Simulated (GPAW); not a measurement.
Crystal: CuPd (Skaergaardite).

```
Pd Cu
1.0
     2.98800    0.00000    0.00000
     0.00000    2.98800    0.00000
     0.00000    0.00000    2.98800
Pd Cu
1 1
Direct
  0.50000 0.50000 0.50000
  0.00000 0.00000 0.00000
```

```yaml
Program: GPAW 26.7.0
Task: relaxation of cell and atoms
Functional: PBEsol
Potentials_or_basis: PAW data sets generated in the run's folder for this functional
Cutoff: 600 eV
Basis: pw
k_mesh: 9 × 9 × 9
Occupations: fermi-dirac, width 0.05 eV
Spin: no spin polarisation
```

At the start: pressure -3.4 GPa; volume 13.34 Å³/atom.

**Question.** How do energy, volume and symmetry change on relaxing?

**Answer.** Over 3 steps the energy falls by 2.7 meV/atom and the volume is 13.07 Å³/atom (-2.0 %); space group Pm-3m (No. 221, to 0.05 Å).

The path:
```
step  energy change (eV)  largest force (eV/Å)  pressure (GPa)  volume (Å³)
   1              0.0000                0.0000           -3.43        26.68
   2             -0.0029                0.0000           -2.41        26.51
   3             -0.0055                0.0000            0.09        26.14
```

Final structure:
```cif
data_structure
_symmetry_space_group_name_H-M 'P 1'
_symmetry_Int_Tables_number 1
_cell_length_a 2.9678
_cell_length_b 2.9678
_cell_length_c 2.9678
_cell_angle_alpha 90.000
_cell_angle_beta 90.000
_cell_angle_gamma 90.000
_cell_volume 26.14
loop_
_atom_site_label
_atom_site_type_symbol
_atom_site_fract_x
_atom_site_fract_y
_atom_site_fract_z
_atom_site_occupancy
Pd1 Pd 0.50000 0.50000 0.50000 1
Cu1 Cu 0.00000 0.00000 0.00000 1
```

Caveat: with these Cu and Au data sets, volumes or pressures lay over 1.5 % or 2 GPa off other programs in two to four cells of ten; the real-space grid changes only in steps as the cell moves.

Run time: the PBEsol cell relaxation behind this (2 atoms in its input) took 59 s on one thread of Arm Neoverse V1. The host was shared with other jobs, which can slow a run.
